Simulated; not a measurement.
## Gd under changes of volume

One of the cells (33.103 Å³/atom); the others are scaled copies at fixed shape and fractional positions:

```xyz
2
Lattice="3.6360 0.0000 0.0000 -1.8180 3.1489 0.0000 0.0000 0.0000 5.7826" Properties=species:S:1:pos:R:3 pbc="T T T"
Gd    1.8180    1.0496    4.3369
Gd    0.0000    2.0992    1.4457
```

* Program: an electronic-structure code
* Functional: r2SCAN
* Potentials or basis: all-electron LAPW, scalar-relativistic
* Cutoff: 156 eV (chosen from the basis error)
* Basis error allowed: 0.001 eV/atom
* k mesh: 8 × 8 × 5
* Occupations: fermi-dirac, width 0.05 eV
* Spin: collinear spin, ferromagnetic start
* Starting moments: [7.0, 7.0] μB

| volume (Å³/atom) | energy over the lowest point (meV/atom) | pressure (GPa) | moment (μB per cell) |
| --- | --- | --- | --- |
| 31.117 | 29.46 | 3.7 | 15.85 |
| 31.779 | 16.39 | 2.7 | 15.86 |
| 32.441 | ? | ? | ? |
| 33.103 | 1.92 | 0.9 | 15.87 |
| 33.765 | 0.00 | 0.1 | 15.88 |
| 34.427 | 1.26 | -0.6 | 15.88 |
| 35.090 | 5.42 | -1.3 | 15.89 |

Task: What does the run at 32.441 Å³/atom give?

Result: Energy over the lowest point 7.29 meV/atom; pressure 1.7 GPa; moment 15.87 μB per cell.

Worked out: A Birch-Murnaghan fit of order 3 (a polynomial in V^(-2/3)) to the other rows has its minimum at 33.83 Å³/atom with B0 = V·E''(V) = 39 GPa and B' = 3.0 at fixed shape and positions, which overstates the stiffness. It gives 7.30 meV/atom at 32.441 Å³/atom, against the run's 7.29, and -dE/dV = 1.7 GPa, against 1.7. A straight line through the other rows of the moment, of slope 0.00947 μB per Å³/atom, gives 15.86 μB, against the run's 15.87.

Energies are extrapolated to zero smearing.

Caveats: an open f shell can end in a state above the lowest.

Time and hardware: 7 timed runs behind this (r2SCAN single point; inputs of 2 atoms) needed 29 to 30 s of wall time each (median 29 s), on 2 threads of Arm Neoverse V2. Launch command: `dft run input.yaml --threads 2 --pin off --max-ram 6144MiB --backend cpu --events-out ev --progress --plain --runs-dir out`. The hosts were shared, and the program was a development build.
